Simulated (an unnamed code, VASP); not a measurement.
# Si23BO48 (B_Si) in two plane-wave programs, part 2 of 2

Wanted: the spread between two codes on one cell, functional and k mesh. Of the first pair: The structure shown is the start of the unnamed-code relaxation below; VASP solves that cell, so the two are compared at the walk's first step.

VASP 6.6.1 and the unnamed code.

So far: Starting point; the unnamed code: relaxation, r2SCAN.

## Step 3: VASP: single point, r2SCAN, start cell, pair 1

Level of this step: r2SCAN; plane waves and PAW (Si, O, B) (VASP).

The same cell, functional and mesh now go to VASP, with its own data sets.

Lines of VASP's logs that name or quote its potential files are left out.

File INCAR:

```
SYSTEM = Si23BO48
PREC = Accurate
ENCUT = 580
EDIFF = 1E-06
NELM = 120
ISMEAR = 0
SIGMA = 0.01
LREAL = Auto
ALGO = Normal
METAGGA = R2SCAN
LASPH = .TRUE.
NELECT = 384
NBANDS = 248
LORBIT = 11
LWAVE = .FALSE.
LCHARG = .FALSE.
ISIF = 2
ISYM = 0
GGA_COMPAT = .FALSE.
EFERMI = MIDGAP
LMIXTAU = .TRUE.
NCORE = 2
```

File POSCAR:

```
Si23BO48
1.0
    9.8422041343      0.0000000000      0.0000000000
   -4.9211020672      8.5235988096      0.0000000000
    0.0000000000      0.0000000000     10.8330695259
Si O B
23 48 1
Direct
    0.2626381542      0.2684068140      0.9991627488
    0.0028333285      0.2400417999      0.3348128609
    0.2289278005      0.9984235532      0.1676599597
    0.9994516630      0.2313264671      0.8371078002
    0.2383723241      0.0052488393      0.6649543772
    0.2626981554      0.7681781072      0.9983545753
    0.9966312789      0.7357468530      0.3360007975
    0.2399655130      0.5012660844      0.1676257127
    0.2621145133      0.7597232278      0.5005749282
    0.0045178639      0.7338863712      0.8347202036
    0.2314264174      0.5015982211      0.6693931007
    0.7711031574      0.2668147634      0.9996476530
    0.4956523470      0.2348755549      0.3353766900
    0.7327249681      0.9942798809      0.1668881563
    0.7670183493      0.2711518986      0.5004479097
    0.4966840358      0.2360944062      0.8309486040
    0.7318826605      0.0023684831      0.6691143247
    0.7662327332      0.7653017400      0.0045511570
    0.4948110860      0.7303735358      0.3349865882
    0.7295110805      0.4960862301      0.1645921311
    0.7708375101      0.7676256410      0.4981263147
    0.4957051419      0.7301990789      0.8358043838
    0.7335449650      0.4946093891      0.6675451480
    0.1349384587      0.2021542823      0.3940961507
    0.2939056762      0.4304057572      0.0548345045
    0.0725491697      0.3681378101      0.2296643619
    0.2111356479      0.1365649682      0.1106342941
    0.3666774118      0.0696977900      0.2707624088
    0.4264444441      0.2948407188      0.4370360578
    0.1398901047      0.2073076220      0.8918526718
    0.2894000716      0.4290739254      0.5571705218
    0.0730838967      0.3673686514      0.7212556867
    0.2020173760      0.1353160825      0.6070951529
    0.3619440371      0.0737765836      0.7724536411
    0.4278194034      0.2979608798      0.9391111149
    0.1345779260      0.7089762359      0.3881957916
    0.2876493777      0.9259509013      0.0593975695
    0.0771557487      0.8694301745      0.2275612645
    0.2067430579      0.6348668116      0.1031006030
    0.3659635966      0.5681008818      0.2718440044
    0.4273749901      0.7929437027      0.4364480435
    0.1295504953      0.7050364681      0.8899833955
    0.2907449957      0.9302216326      0.5614212099
    0.0773262289      0.8670790549      0.7274831922
    0.2085016897      0.6311186296      0.6058438916
    0.3705052572      0.5732312265      0.7723423154
    0.4311577812      0.7908634780      0.9417821030
    0.6329815358      0.2080000525      0.3882945632
    0.7960476601      0.4323455482      0.0559623474
    0.5680395922      0.3655288182      0.2228657348
    0.7025434189      0.1334011637      0.1044839597
    0.8654918667      0.0670141818      0.2744830533
    0.9315783689      0.2957730715      0.4446100884
    0.6346288537      0.2078123384      0.8877974961
    0.7908606872      0.4261621272      0.5548190183
    0.5738629615      0.3615310937      0.7258084130
    0.7054553490      0.1307821995      0.6042101903
    0.8703399091      0.0719048390      0.7754014668
    0.9297266470      0.2969386590      0.9373641493
    0.6296351495      0.7069434091      0.3926948858
    0.7936553369      0.9288083798      0.0544005555
    0.5699297197      0.8690540423      0.2248786454
    0.7101248498      0.6402768504      0.1070436221
    0.8662894533      0.5674626538      0.2742262470
    0.9299527808      0.7991065924      0.4417804195
    0.6306381562      0.7067186214      0.8893763653
    0.7946959882      0.9236207822      0.5586676967
    0.5665273988      0.8634688427      0.7243300693
    0.7009255721      0.6329317135      0.6075418407
    0.8686385434      0.5702917405      0.7719805527
    0.9305228083      0.7903448004      0.9398422096
    0.2626852458      0.2615897404      0.4966612637
```

File KPOINTS:

```
Points of the shifted mesh
1
Reciprocal
 0.2500000000  0.2500000000  0.2500000000 1
```

PAW data sets: Si, O and B (PBE family, release 64).

On the command line:

```bash
mpirun -np 8 vasp_std
```

Numbers of over 12 decimals in the logs are rounded to 6 here.

What it wrote:

```text
[banner, memory and clock lines left out]
running    8 mpi-ranks, on    1 nodes
[...]
|                                                                             |
|               ----> ADVICE to this user running VASP <----                  |
|                                                                             |
|     You enforced a specific xc type in the INCAR file but a different       |
|     [... a line on the potential file left out ...]
|     I HOPE YOU KNOW WHAT YOU ARE DOING!                                     |
|                                                                             |

 LDA part: xc-table for (None), standard interpolation
 POSCAR, INCAR and KPOINTS ok, starting setup
[...]
entering main loop
       N       E                     dE             d eps       ncg     rms          rms(c)
DAV:   1     0.241514756170E+04    0.24151E+04   -0.21767E+05   496   0.160E+03
DAV:   2    -0.676486963686E+03   -0.30916E+04   -0.30149E+04   592   0.357E+02
DAV:   3    -0.891979904663E+03   -0.21549E+03   -0.21432E+03   600   0.982E+01
DAV:   4    -0.895271854329E+03   -0.32919E+01   -0.32808E+01   600   0.129E+01
DAV:   5    -0.895341569738E+03   -0.69715E-01   -0.69630E-01   600   0.175E+00BRMIX: very serious problems
 the old and the new charge density differ
 old charge density:   383.00000 new  384.00000
    0.727E+01
DAV:   6    -0.759247892448E+03    0.13609E+03   -0.20951E+02   552   0.260E+01    0.403E+01
DAV:   7    -0.710473867352E+03    0.48774E+02   -0.15010E+01   592   0.108E+01    0.145E+01
DAV:   8    -0.759426511842E+03   -0.48953E+02   -0.14816E+01   536   0.924E+00    0.708E+00
DAV:   9    -0.695104655033E+03    0.64322E+02   -0.12846E+01   520   0.775E+00    0.348E+00
[...]
DAV:  24    -0.703764899989E+03   -0.84961E-05   -0.17499E-06   336   0.489E-03    0.179E-03
DAV:  25    -0.703764901611E+03   -0.16220E-05   -0.99696E-07   352   0.298E-03    0.594E-04
DAV:  26    -0.703764901533E+03    0.78668E-07   -0.11294E-07   296   0.978E-04
   1 F= -.70376490E+03 E0= -.70376490E+03  d E =0.000000E+00
```

Parts of OUTCAR (step 3):

```text
  Total        3.2744624      0.3905046     -0.2146817     -2.0650472      1.7880169     -7.2890136
  in kB        5.7727625      0.6884459     -0.3784763     -3.6406059      3.1522112    -12.8502756
  external PRESSURE =       2.0275774 kB  Pullay stress =       0.0000000 kB

 POSITION                                       TOTAL-FORCE (eV/Angst)
 -----------------------------------------------------------------------------------
      1.26408      2.28779     10.82400         2.853107     -0.994597      1.309578
     -1.15338      2.04602      3.62705         2.347724     -2.814979      1.932434
     -2.66019      8.51016      1.81627         2.571026      1.840481      0.100032
      8.69843      1.97173      9.06845         1.346431      1.586845     -3.090614
      2.32028      0.04474      7.20350        -3.373992      0.794969     -0.838331
     -1.19475      6.54764     10.81524         1.622314     -0.506145     -0.469632
      6.18836      6.27121      3.63992         0.884560     -0.451498     -1.644025
     -0.10499      4.27259      1.81590        -2.628461     -0.520526     -1.353015
     -1.15889      6.47558      5.42276        -0.330294      2.617763     -0.404893
     -3.56706      6.25535      9.04258        -3.534750      0.583989     -3.199868
     -0.19067      4.27542      7.25158         4.372154     -2.297012     -2.500461
      6.27633      2.27422     10.82925        -2.905783     -0.235911     -0.658026
      3.72247      2.00199      3.63316        -0.482054     -0.748640     -0.984327
      2.31868      8.47484      1.80791        -0.434421      2.182610     -0.087431
[...]
-----------------------------------------------------------------------------------
    total drift:                                0.009287      0.033458     -0.012517

  FREE ENERGIE OF THE ION-ELECTRON SYSTEM (eV)
  ---------------------------------------------------
  free  energy   TOTEN  =      -703.7649015328 eV

  energy  without entropy=     -703.7649015328  energy(sigma->0) =     -703.76490153

[... 3 further parts left out ...]
[key lines of the parts left out:]
E-fermi :   4.9415
```

The run ends at a pressure of 0.20 GPa, with forces up to 5.5 eV/Å.

## Step 4: Differences

Known differences besides the potentials themselves: VASP keeps PBE cores, the unnamed code makes them for the functional; fixed occupations in the unnamed code, narrow Gaussian smearing in VASP; the cutoff is 500 eV in the unnamed code and 580 eV in VASP (PREC = Accurate, projectors in real space). Total energies have different zeros and are not compared.

Forces on 10 of the 72 atoms, those with the largest forces and the largest differences (eV/Å; atoms numbered as in POSCAR):

| atom | unnamed code x, y, z | VASP x, y, z |
| --- | --- | --- |
| Si10 | -3.558, 0.619, -3.196 | -3.535, 0.584, -3.200 |
| Si11 | 4.404, -2.325, -2.511 | 4.372, -2.297, -2.500 |
| Si13 | -0.506, -0.731, -0.938 | -0.482, -0.749, -0.984 |
| Si15 | 0.827, -3.404, -2.336 | 0.836, -3.396, -2.330 |
| Si18 | 0.141, 0.645, -4.833 | 0.151, 0.652, -4.861 |
| O29 | -3.377, -0.183, 2.320 | -3.413, -0.180, 2.356 |
| O31 | 0.720, -2.047, -0.677 | 0.749, -2.074, -0.721 |
| O32 | -1.607, -2.675, 3.210 | -1.614, -2.697, 3.240 |
| O42 | 4.286, -0.424, 2.058 | 4.291, -0.404, 2.073 |
| O43 | 2.286, -2.918, -2.362 | 2.290, -2.939, -2.367 |

The forces differ by 17 meV/Å r.m.s., which is 1.1 % of the r.m.s. force of 1.518 eV/Å (both taken over all components). The cell carries a charge of -1 e against a uniform background, so its pressure also hangs on how the neutralising background is counted, and in a defect's cell a gap may be the spacing between its levels.

## Step 5: unnamed code: relaxation, r2SCAN

This run makes the geometry at which the two programs are then compared.

The structure compared here is the end of the unnamed-code relaxation.

This is the run of step 2 again, met here at its other cell.

## Step 6: VASP: single point, r2SCAN, relaxed atoms in a fixed cell, pair 2

The same cell, functional and mesh now go to VASP, with its own data sets.

INCAR is that of step 3.

File POSCAR:

```
Si23BO48
1.0
    9.8422041331      0.0000000018      0.0000000000
   -4.9211020700      8.5235988065      0.0000000000
    0.0000000000      0.0000000000     10.8330695300
Si O B
23 48 1
Direct
    0.2610962960      0.2614428693      0.9992592988
    0.0108035197      0.2336497120      0.3410459339
    0.2364899396      0.9979144416      0.1672490072
    0.9975346847      0.2368757190      0.8313605513
    0.2332743245      0.0111176683      0.6574566365
    0.2655492164      0.7631354401      0.9983257198
    0.9993988090      0.7321980920      0.3328227565
    0.2339434894      0.4985717394      0.1672381088
    0.2643749447      0.7629015219      0.4996999344
    0.0045572212      0.7445156086      0.8298951924
    0.2377845473      0.4883206279      0.6567345912
    0.7626468705      0.2656773929      0.0003408908
    0.4878760954      0.2381805470      0.3419471571
    0.7442081634      0.0047270996      0.1686817085
    0.7625630435      0.2647570868      0.4987910036
    0.4982486502      0.2342344668      0.8313127719
    0.7318924927      0.9997837947      0.6657220864
    0.7654407600      0.7657081305      0.9992581374
    0.5029457563      0.7393020138      0.3325410278
    0.7269164416      0.4981077934      0.1697447470
    0.7672653854      0.7675565994      0.4993297346
    0.4978652667      0.7273997507      0.8288776785
    0.7391407512      0.5032957634      0.6660879014
    0.1428897233      0.2077195020      0.4005242986
    0.2911408034      0.4231618350      0.0606732568
    0.0765642462      0.3664949818      0.2321790143
    0.2039957031      0.1271985511      0.1038309056
    0.3650537670      0.0742053456      0.2748426230
    0.4113719253      0.2881467353      0.4481649811
    0.1268363900      0.2043462825      0.8947091966
    0.2877760947      0.4116637646      0.5506694944
    0.0738033417      0.3655844135      0.7238658256
    0.2071637524      0.1431033456      0.5980535766
    0.3662094616      0.0769421991      0.7662564467
    0.4227865847      0.2914344493      0.9378344191
    0.1316548594      0.7013696009      0.3922070931
    0.2996757071      0.9253875237      0.0621878380
    0.0732605057      0.8604632769      0.2233771768
    0.2003682094      0.6273035203      0.1026821708
    0.3709913049      0.5806615692      0.2687379172
    0.4284786778      0.7979910154      0.4380614873
    0.1385325863      0.7161166400      0.8891340060
    0.2864064306      0.9227183277      0.5580457663
    0.0729798289      0.8778047360      0.7246574243
    0.2126635425      0.6290340714      0.6035678017
    0.3691267213      0.5650965766      0.7669444097
    0.4244802098      0.7835761081      0.9380775203
    0.6286611655      0.2130672144      0.3949634964
    0.7830484466      0.4245503233      0.0606485591
    0.5645715265      0.3695473254      0.2317404615
    0.7156208188      0.1385837262      0.1094608297
    0.8775185293      0.0732895006      0.2739099231
    0.9223520810      0.2867611067      0.4404138926
    0.6268269578      0.2005081689      0.8959742866
    0.7977197076      0.4288663238      0.5604639625
    0.5805079115      0.3713683249      0.7299065917
    0.7010981209      0.1320440694      0.6062956846
    0.8601636639      0.0736596266      0.7751542831
    0.9249295241      0.2999020816      0.9364757521
    0.6356072779      0.7092814708      0.3924153155
    0.7948294945      0.9286760609      0.0579196018
    0.5803801027      0.8732026059      0.2275712856
    0.7052824805      0.6356982766      0.1079097211
    0.8617855232      0.5707192483      0.2747814705
    0.9286847072      0.7942865565      0.4393103532
    0.6355030337      0.7057131204      0.8905436688
    0.7939322846      0.9290042131      0.5592512140
    0.5703931962      0.8621897473      0.7237744666
    0.7091950762      0.6360674509      0.6063556241
    0.8730999972      0.5806254183      0.7710316529
    0.9284077207      0.7950151000      0.9406675299
    0.2619737182      0.2623382020      0.4993443453
```

KPOINTS is that of step 3.

On the command line:

```bash
mpirun -np 8 vasp_std
```

What it wrote:

```text
[banner, memory and clock lines left out]
running    8 mpi-ranks, on    1 nodes
[...]
[... a notice as in an earlier step ...]

 LDA part: xc-table for (None), standard interpolation
 POSCAR, INCAR and KPOINTS ok, starting setup
[...]
entering main loop
       N       E                     dE             d eps       ncg     rms          rms(c)
DAV:   1     0.242234270905E+04    0.24223E+04   -0.21780E+05   496   0.160E+03
DAV:   2    -0.680693433196E+03   -0.31030E+04   -0.30276E+04   592   0.358E+02
DAV:   3    -0.896071233379E+03   -0.21538E+03   -0.21422E+03   600   0.979E+01
DAV:   4    -0.899336411593E+03   -0.32652E+01   -0.32535E+01   600   0.129E+01
DAV:   5    -0.899404992051E+03   -0.68580E-01   -0.68508E-01   592   0.174E+00BRMIX: very serious problems
 the old and the new charge density differ
 old charge density:   383.00000 new  384.00000
    0.725E+01
DAV:   6    -0.763503320917E+03    0.13590E+03   -0.20762E+02   552   0.259E+01    0.404E+01
DAV:   7    -0.714732360806E+03    0.48771E+02   -0.15218E+01   592   0.108E+01    0.144E+01
DAV:   8    -0.763851447827E+03   -0.49119E+02   -0.14976E+01   528   0.922E+00    0.699E+00
DAV:   9    -0.698839560763E+03    0.65012E+02   -0.13529E+01   520   0.785E+00    0.358E+00
[...]
DAV:  23    -0.708294917160E+03   -0.25099E-05   -0.19348E-06   408   0.489E-03    0.669E-04
DAV:  24    -0.708294918824E+03   -0.16634E-05   -0.77532E-07   336   0.323E-03    0.361E-04
DAV:  25    -0.708294918935E+03   -0.11182E-06   -0.18559E-07   336   0.146E-03
   1 F= -.70829492E+03 E0= -.70829492E+03  d E =0.000000E+00
```

From OUTCAR (step 6):

```text
  Total        3.7466653      5.4521308      4.0912068      1.4449515      0.0099235     -0.0558228
  in kB        6.6052397      9.6119156      7.2126543      2.5473989      0.0174947     -0.0984136
  external PRESSURE =       7.8099365 kB  Pullay stress =       0.0000000 kB

 POSITION                                       TOTAL-FORCE (eV/Angst)
 -----------------------------------------------------------------------------------
      1.28318      2.22843     10.82505         0.008907      0.013254     -0.000892
     -1.04348      1.99154      3.69457        -0.026958     -0.015243     -0.011348
     -2.58326      8.50582      1.81182        -0.015987     -0.001645     -0.011124
      8.65225      2.01903      9.00619         0.007297     -0.014148      0.013708
      2.24122      0.09476      7.12227         0.007491     -0.033126      0.015681
     -1.14188      6.50466     10.81493         0.010514      0.009916     -0.005900
      6.23307      6.24096      3.60549         0.003447     -0.013708     -0.012880
     -0.15100      4.24963      1.81170        -0.005624      0.017176     -0.016262
     -1.15228      6.50267      5.41328         0.012131      0.008938      0.000878
     -3.61898      6.34595      8.99031         0.007627     -0.019349      0.020455
     -0.06275      4.16225      7.11445        -0.022570      0.014771      0.036983
      6.19870      2.26453      0.00369         0.006039      0.016259      0.001387
      3.62967      2.03016      3.70434         0.024405     -0.017008     -0.029901
      7.30139      0.04029      1.82734        -0.023031      0.001873     -0.019278
[...]
-----------------------------------------------------------------------------------
    total drift:                                0.012058      0.007499      0.019735

  FREE ENERGIE OF THE ION-ELECTRON SYSTEM (eV)
  ---------------------------------------------------
  free  energy   TOTEN  =      -708.2949189353 eV

  energy  without entropy=     -708.2949189353  energy(sigma->0) =     -708.29491894

[... 1 part as in an earlier step ...]

[... 2 further parts left out ...]
[key lines of the parts left out:]
E-fermi :   4.6415
```

The run ends at a pressure of 0.78 GPa, with forces up to 0.046 eV/Å.

## Step 7: Differences

Both answers:

| quantity | unnamed code | VASP | difference |
| --- | --- | --- | --- |
| gap on the k mesh (eV) | 6.467 | 6.460 | +0.006 |

The largest component of a force difference here is 35 meV/Å. A gap on the mesh is an upper bound, since the band edges may lie between its points. The cell carries a charge of -1 e against a uniform background, so its pressure also hangs on how the neutralising background is counted, and in a defect's cell a gap may be the spacing between its levels.

## Step 8: What came out

- r.m.s. force difference (single point, r2SCAN, start cell, pair 1): 1.1 % of the r.m.s. force
- difference in gap on the k mesh (single point, r2SCAN, relaxed atoms in a fixed cell, pair 2): 0.0061 eV
- r.m.s. force difference (single point, r2SCAN, relaxed atoms in a fixed cell, pair 2): 9.8 meV/Å

The r.m.s. force difference is 9.8 meV/Å (single point, r2SCAN, relaxed atoms in a fixed cell, pair 2), within the 12 meV/Å picked in this series as the mark of a large difference. How closely two codes agree says nothing of how well the functional describes the real material.

[Lines on the potential files, build, host, timing and source positions are cut from VASP's logs without a mark.]

[Logs are printed without paths, hosts, clocks, repeated set-up lines and the standing remarks that a program may print on its own settings, such as how far it seeks lower states.]

[Hosts, paths, dates, database ids (printed as entryN), source tags and the programs' standing remarks are cut or masked in the printed files.]

[VASP runs that did not converge can be left out without a line of their own.]
